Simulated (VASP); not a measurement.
# GaN, band gap: which settings are enough?

GaN, F-43m (no. 216), 2 atoms in the cell. TB-mBJ; PAW potentials Ga_d, N (PBE set). VASP 6.6.1.

Wanted: smallest gap over path and mesh within 0.02 eV; direct gap, path and mesh within 0.02 eV.

POSCAR:
```
GaN
1.0
    0.0000000000      2.2535006075      2.2535006075
    2.2535006075      0.0000000000      2.2535006075
    2.2535006075      2.2535006075      0.0000000000
Ga N
1 1
Direct
    0.0000000000      0.0000000000      0.0000000000
    0.2500000000      0.2500000000      0.2500000000
```

The series start from ENCUT (eV): 520; k mesh: 7 x 7 x 7; Potential files: Ga_d, N; PREC: Accurate; LASPH: yes; EDIFF (eV): 1e-6; mixing and start: Broyden, LMIXTAU. Each series keeps the choices made before it, and each single choice may use up half of a tolerance. Times cover all steps of a run.

## ENCUT (eV)

| ENCUT (eV) | Smallest gap over path and mesh (eV) | Direct gap, path and mesh (eV) |
|---|---|---|
| 300 | 2.841 | 2.841 |
| 350 | 2.852 | 2.852 |
| 400 | 2.867 | 2.867 |
| 450 | 2.872 | 2.872 |
| 520 | 2.868 | 2.868 |
| 600 | 2.864 | 2.864 |
| 700 | 2.864 | 2.864 |
| 800 | 2.864 | 2.864 |
| 900 | 2.862 | 2.862 |
| 1000 | 2.861 | 2.861 |
| 1200 (reference) | 2.860 | 2.860 |

## k mesh

| k mesh | Smallest gap over path and mesh (eV) | Direct gap, path and mesh (eV) | Time (s) |
|---|---|---|---|
| 4 x 4 x 4 | 2.879 | 2.879 | 10 |
| 5 x 5 x 5 | 2.871 | 2.871 | 11 |
| 7 x 7 x 7 | 2.868 | 2.868 | 12 |
| 9 x 9 x 9 | 2.868 | 2.868 | 13 |
| 11 x 11 x 11 (reference) | 2.868 | 2.868 | 14 |

## Potential files

| Potential files | Smallest gap over path and mesh (eV) | Direct gap, path and mesh (eV) | Time (s) |
|---|---|---|---|
| Ga, N | 3.181 | 3.181 | 9.6 |
| Ga_d, N (reference) | 2.871 | 2.871 | 11 |

## PREC

| PREC | Smallest gap over path and mesh (eV) | Direct gap, path and mesh (eV) | Time (s) |
|---|---|---|---|
| Low | 2.998 | 2.998 | 8.8 |
| Normal | 2.876 | 2.876 | 10 |
| Accurate (reference) | 2.871 | 2.871 | 11 |

## LASPH

| LASPH | Smallest gap over path and mesh (eV) | Direct gap, path and mesh (eV) | Time (s) |
|---|---|---|---|
| no | 2.890 | 2.890 | 4.3 |
| yes (reference) | 2.876 | 2.876 | 10 |

## EDIFF (eV)

| EDIFF (eV) | Smallest gap over path and mesh (eV) | Direct gap, path and mesh (eV) | Time (s) |
|---|---|---|---|
| 0.001 | 2.875 | 2.875 | 6.9 |
| 0.0001 | 2.876 | 2.876 | 8.1 |
| 1e-5 | 2.876 | 2.876 | 9.7 |
| 1e-6 | 2.876 | 2.876 | 10 |
| 1e-7 (reference) | 2.876 | 2.876 | 9.8 |

## Mixing and start

| Mixing and start | Smallest gap over path and mesh (eV) | Direct gap, path and mesh (eV) | Time (s) |
|---|---|---|---|
| Broyden, LMIXTAU | 2.875 | 2.875 | 6.9 |
| LMIXTAU off | 2.876 | 2.877 | 9.2 |
| IMIX 1, AMIX 0.2 | 2.874 | 2.875 | 11 |
| IMIX 1, AMIX 0.4 | 2.875 | 2.876 | 7.4 |
| AMIX 0.2 | 2.876 | 2.877 | 6.1 |
| ALGO Fast | 2.876 | 2.876 | 8.8 |
| no PBE start | 2.874 | 2.875 | 6.1 |

## Question

The rows run from the loosest to the tightest (no order: mixing and start). For each series: choose the loosest value from which every tighter one stays within half of the tolerance; where there is no order, keep the first row unless others stay within half of the tolerance and take at least 30 % less time, and then take the fastest.

## Answer

- ENCUT (eV): 520
- k mesh: 5 x 5 x 5
- Potential files: Ga_d, N, the last of the list; the one before it is off by more than half of the tolerance
- PREC: Normal
- LASPH: yes, the last of the list; the one before it is off by more than half of the tolerance
- EDIFF (eV): 0.001
- mixing and start: Broyden, LMIXTAU

## All choices together

| Input | Smallest gap over path and mesh (eV) | Direct gap, path and mesh (eV) | Time (s) |
|---|---|---|---|
| program defaults, coarse mesh (naive) | 2.901 | 2.901 | 3.0 |
| chosen settings | 2.875 | 2.875 | 6.9 |
| reference settings throughout | 2.860 | 2.860 | 42 |

The tolerance is met.

The naive input against the chosen one: 4 × 4 × 4 k points instead of 5 × 5 × 5; PREC left to the program instead of Normal; ENCUT left to the program instead of 520; EDIFF left to the program instead of 0.001; ISMEAR left to the program instead of 0; SIGMA left to the program instead of 0.02; LASPH left to the program instead of yes; GGA_COMPAT left to the program instead of no; LMIXTAU left to the program instead of yes.

## The input

INCAR.step1:
```
SYSTEM = GaN
PREC = Normal
ENCUT = 520
EDIFF = 1E-5
ISMEAR = 0
SIGMA = 0.02
LREAL = .False.
LASPH = .True.
GGA_COMPAT = .False.
ALGO = Normal
NELM = 150
ISIF = 2
LWAVE = .True.
LCHARG = .False.
GGA = PE
NBANDS = 16
KPAR = 4
```

INCAR.step2:
```
SYSTEM = GaN
PREC = Normal
ENCUT = 520
EDIFF = 0.001
ISMEAR = 0
SIGMA = 0.02
LREAL = .False.
LASPH = .True.
GGA_COMPAT = .False.
ALGO = Normal
NELM = 300
ISIF = 0
LWAVE = .False.
LCHARG = .False.
ISTART = 1
METAGGA = MBJ
NBANDS = 16
LMIXTAU = .True.
KPAR = 4
```

KPOINTS:
```
Automatic mesh
0
Gamma
  5 5 5
  0 0 0
```

KPOINTS_OPT:
```
path GXWKGLUWLK,UX
4
line-mode
reciprocal
 0.0000000000  0.0000000000  0.0000000000  G
 0.5000000000  0.0000000000  0.5000000000  X

 0.5000000000  0.0000000000  0.5000000000  X
 0.5000000000  0.2500000000  0.7500000000  W

 0.5000000000  0.2500000000  0.7500000000  W
 0.3750000000  0.3750000000  0.7500000000  K

 0.3750000000  0.3750000000  0.7500000000  K
 0.0000000000  0.0000000000  0.0000000000  G

 0.0000000000  0.0000000000  0.0000000000  G
 0.5000000000  0.5000000000  0.5000000000  L

 0.5000000000  0.5000000000  0.5000000000  L
 0.6250000000  0.2500000000  0.6250000000  U

 0.6250000000  0.2500000000  0.6250000000  U
 0.5000000000  0.2500000000  0.7500000000  W

 0.5000000000  0.2500000000  0.7500000000  W
 0.5000000000  0.5000000000  0.5000000000  L

 0.5000000000  0.5000000000  0.5000000000  L
 0.3750000000  0.3750000000  0.7500000000  K

 0.6250000000  0.2500000000  0.6250000000  U
 0.5000000000  0.0000000000  0.5000000000  X
```

Commands (each step's output is kept before the next begins):
```
cat potpaw_PBE.64/Ga_d/POTCAR potpaw_PBE.64/N/POTCAR > POTCAR
cp INCAR.step1 INCAR
mpirun -np 4 vasp_std > vasp.out
cp INCAR.step2 INCAR
mpirun -np 4 vasp_std > vasp.out
```

Limits: With a threshold this loose another algorithm can end at slightly other gaps.

The chosen input took VASP 6.6.1 6.9 s on 4 cores (Intel Xeon 6975P-C (Granite Rapids)), a shared host.

## An input that fails: ICHARG 11

VASP's message: ERROR: charge density could not be read from file CHGCAR for ICHARG>10.

Changes against the starting input:
```
(step 2)
+ ICHARG = 11
```
